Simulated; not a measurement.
BaAs2Ru2: the effect of functional

Crystal: BaAs2Ru2.

```
Ba Ru As
1.0
    -2.08560    2.08560    6.21246
     2.08560   -2.08560    6.21246
     2.08560    2.08560   -6.21246
Ba Ru As
1 2 2
Direct
  0.00000 0.00000 0.00000
  0.25000 0.75000 0.50000
  0.75000 0.25000 0.50000
  0.34863 0.34863 0.00000
  0.65137 0.65137 0.00000
```

The cell is a database's computed one.

Alike in all runs:

| Item | Value |
| --- | --- |
| Program | unnamed code |
| Task | projected density of states |
| Potentials or basis | built-in PAW |
| k mesh | 9 × 9 × 9 |
| Occupations | fermi-dirac, width 0.05 eV |
| Spin | no spin polarisation |

| functional | cutoff | pressure (GPa) |
| --- | --- | --- |
| LDA | 420 eV (not typed: the program's choice for these potentials) | -5.7 |
| PBEsol | 420 eV (not typed: the program's choice for these potentials) | ? |
| r2SCAN | 500 eV (not typed: the program's choice for these potentials) | -0.5 |

**Question.** What does the run with functional PBEsol give?

**Answer.** Pressure -3.0 GPa.

Caveats: the PAW data sets come from PBE, with cores solved anew for the run's functional, which leaves a small shift of forces and pressure; the density of states is complete only up to the lowest level of the last band computed.

Cost: 3 timed runs behind this (inputs of 5 atoms) took 23 to 47 s of wall time each, on 2 threads of Intel Xeon Platinum 8488C (Sapphire Rapids). Launch command: `dft run input.yaml --threads 2 --pin off --max-ram 5632MiB --backend cpu --events-out ev --progress --plain --runs-dir out`. The hosts were shared, so the times are rough. The program was a development build.
